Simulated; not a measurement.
# ZrOs: pressure against volume

The task here is to estimate one member of a computed series from the others.

Computed with an electronic-structure code (DFT PBE, scalar-relativistic, unless a step's input says otherwise).

### The starting structure

Symmetry: Pm-3m, No. 221, cubic system. Conventional cell: a = 3.263 Å, b = 3.263 Å, c = 3.263 Å, α = 90.00°, β = 90.00°, γ = 90.00°. Zr (site symmetry m-3m) has 8 Os at 2.83 Å as nearest neighbours. Around Os (site symmetry m-3m) lie 8 Zr at 2.83 Å.

As a file:

```
Zr Os
1.0
     3.26300    0.00000    0.00000
     0.00000    3.26300    0.00000
     0.00000    0.00000    3.26300
Zr Os
1 1
Cartesian
  1.6315 1.6315 1.6315
  0.0000 0.0000 0.0000
```

The structure is an experimental refinement, used without relaxation.

Atoms are numbered in the order of the input: Zr1, Os2.

The first run:

input.yaml

```yaml
crystal:
  lattice:
    - [3.2188999994, 0.0, 0.0]
    - [0.0, 3.2188999994, 0.0]
    - [0.0, 0.0, 3.2188999994]
  atoms:
    - { symbol: Zr, position: [0.5, 0.5, 0.5] }
    - { symbol: Os, position: [0.0, 0.0, 0.0] }
kpoints:
  mp_grid: { grid: [13, 13, 13] }
scf:
  occupations: { method: fermi_dirac, width: 0.05 }
hamiltonian:
  xc: pbe
  pseudopotentials: { kind: all_electron, lapw: { basis_error: 0.0005 } }
output:
  forces: true
  stress: true
  eigenvalues: true
```

Steps of the session up to this table: Volume × 0.96, LAPW; Volume × 0.96, PAW; Volume × 0.96, crystal datasets; Volume × 0.98, LAPW; Volume × 0.98, PAW; Volume × 1.02, LAPW; Volume × 1.02, PAW; Volume × 1.04, LAPW; Volume × 1.04, PAW; Volume × 1.04, crystal datasets.

One table of the session follows, with a row left open; its other results are not shown here.

```
          method  volume (Å³/atom)  pressure (GPa)
            LAPW            16.676           13.74
            LAPW            17.023            8.54
            LAPW            17.371            3.84
            LAPW            17.718           -0.41
            LAPW            18.066           -4.25
             PAW            16.676           13.74
             PAW            17.023            8.54
             PAW            17.371            3.83
             PAW            17.718           -0.42
             PAW            18.066               ?
crystal datasets            16.676           13.75
crystal datasets            17.371            3.84
crystal datasets            18.066           -4.25
```

Q: Estimate the row for PAW, 18.066 from the others.

**Answer.** pressure (GPa): -4.26. In the column «pressure (GPa)» it is the lowest.

Caveats from the session: Warnings in the runs' records: gradients without spin orbit, crystal datasets made.

Run times: 13 timed runs behind this (inputs of 2 atoms) took 6.2 to 59 s of wall time each (median 33 s), on one thread (processor not recorded). The program was a development build.
